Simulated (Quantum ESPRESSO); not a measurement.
# MgSi in Quantum ESPRESSO: the effect of strain

MgSi:

```
Si Mg
1.0
     2.79206    0.00000    0.00000
     0.00000    2.90839    0.00000
     0.00000    0.00000    4.10343
Si Mg
1 1
Cartesian
  1.3960 1.4542 2.0517
  0.0000 0.0000 0.0000
```

The cell comes from a database or a generator and needn't be the stable form of this composition.

Alike in all runs:

| Property | Result |
| --- | --- |
| Program | Quantum ESPRESSO 7.5 |
| Task | relaxation of the atoms |
| Functional | PBEsol |
| Potentials or basis | GBRV 1.5 PBEsol |
| Cutoff | 612 eV |
| Density cutoff | 4898 eV |
| k mesh | 9 × 9 × 7 |
| Occupations | fermi-dirac, width 0.05 eV |
| Spin | no spin polarisation |
| Kind of strain | uniaxial_x |
| Mixing beta | 0.5 |
| Most SCF iterations | 120 |
| SCF threshold | 4e-10 Ry |
| Most ionic steps | 40 |
| Forc conv thr | 0.0004 Ry/bohr |
| Etot conv thr | 1e-05 Ry |

Each run relaxes the cell or the atoms first.

```tsv
strain	pressure (GPa)
-0.04	1.0
-0.02	-0.4
-0.01	-1.0
0	-1.6
0.01	-2.2
0.02	-2.7
0.04	?
```

Problem. What does the run with strain 0.04 give?

Solution. Pressure -3.6 GPa.

Worked out: A straight line through the other rows of the pressure, of slope -61.7 GPa per unit of strain, extrapolates to -4.0 GPa, against the run's -3.6.

Caveats: the relaxation stopped at its first step, so nothing moved.

Time and hardware: 7 timed runs behind this (PBEsol relaxation; inputs of 2 atoms) took 10 to 14 s of wall time each (median 14 s), on 2 MPI ranks of AMD EPYC 7R43 (Zen 3). Launch command: `OMP_NUM_THREADS=1 mpirun -n 2 pw.x -nk 2 -in pw.in > pw.out`. The hosts were shared, so the times are rough.
